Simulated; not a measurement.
Crystal: YSi.

```
Y Si
1.0
     2.14330   -5.28377    0.00000
     2.14330    5.28377    0.00000
     0.00000    0.00000    3.83365
Y Si
2 2
Direct
  0.85937 0.14063 0.25000
  0.14063 0.85937 0.75000
  0.57552 0.42448 0.25000
  0.42448 0.57552 0.75000
```

The cell is a database's computed one.

Base run:

* Program: an electronic-structure code
* Functional: r2SCAN
* Potentials or basis: built-in PAW
* Cutoff: 500 eV (not typed: the program's choice for these potentials)
* k mesh: 7 × 7 × 7
* Occupations: fermi-dirac, width 0.05 eV
* Spin: no spin polarisation

Its results: band gap on the k mesh none (metal or under the smearing width); pressure 0.1 GPa; largest force 0.043 eV/Å.

The run is repeated on the same cell with these changes: functional from r2SCAN to PBEsol; cutoff from 500 eV (not typed: the program's choice for these potentials) to 420 eV (not typed: the program's choice for these potentials). What comes out?

Band gap on the k mesh none (metal or under the smearing width); pressure -2.7 GPa; largest force 0.069 eV/Å.

Caveats: the PAW data sets come from PBE, with cores solved anew for the run's functional, which leaves a small shift of forces and pressure.

Timing: of two timed runs behind this (inputs of 4 atoms), the shorter took 8.2 s of wall time and the longer 20 s, on 2 threads of Arm Neoverse V1. Of these: PBEsol band structure, 8.2 s. Launch command: `dft run input.yaml --threads 2 --pin off --max-ram 5120MiB --backend cpu --events-out ev --progress --plain --runs-dir out`. The hosts were shared, and the program was a development build.
